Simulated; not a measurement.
# A run on ScAl2 that went wrong

The input below was meant for crystalline ScAl2, with PBEsol, plane waves and PAW.

```yaml
crystal:
  lattice:
    - [0.0, 3.7776526849, 3.7776526849]
    - [3.7776526849, 0.0, 3.7776526849]
    - [3.7776526849, 3.7776526849, 0.0]
  atoms:
    - { symbol: Sc, position: [0.5, 0.5, 0.5] }
    - { symbol: Sc, position: [0.75, 0.75, 0.75] }
    - { symbol: Al, position: [0.125, 0.125, 0.125] }
    - { symbol: Al, position: [0.625, 0.125, 0.125] }
    - { symbol: Al, position: [0.125, 0.625, 0.125] }
    - { symbol: Al, position: [0.125, 0.125, 0.625] }
basis:
  ecutwfc: 420
kpoints:
  mp_grid: { grid: [8, 8, 8] }
hamiltonian:
  xc: pbesol
  functional: pbe
scf:
  occupations: { method: gaussian, width: 0.1 }
output:
  forces: true
  stress: true
  eigenvalues: true
```

Command:

```bash
dft run input.yaml --threads 1 --pin off --max-ram 2560MiB --backend cpu --events-out ev --progress --plain --runs-dir out
```

Output, shortened:

```text
Error: YAML parse error: error: line 19 column 3: unknown field `functional`, expected one of xc, dispersion, noncollinear_xc, pseudopotentials, hubbard, deformation_potential_offset, integrals
  --> <input>:19:3
   |
17 | hamiltonian:
18 |   xc: pbesol
19 |   functional: pbe
   |   ^ unknown field `functional`, expected one of xc, dispersion, noncollinear_xc, pseudopotentials, hubbard, deformation_potential_offset, integrals
20 | scf:
21 |   occupations: { method: gaussian, width: 0.1 }
   |
```

**Question.** Why did this happen?

**Answer.** The fault is a key that the program doesn't know. The parser takes only the keys that it knows. The cure is the key removed, its setting being given under the right name.

The change to the input:

```diff
 hamiltonian:
-  functional: pbe
```

With the mended input the run converges and gives a pressure of -1.03 GPa, no gap.

Time of the mended run: 7.6 s on 1 thread of Intel(R) Xeon(R) Platinum 8259CL CPU @ 2.50GHz (Skylake/Cascade Lake) (shared host), peak memory 0.45 GiB.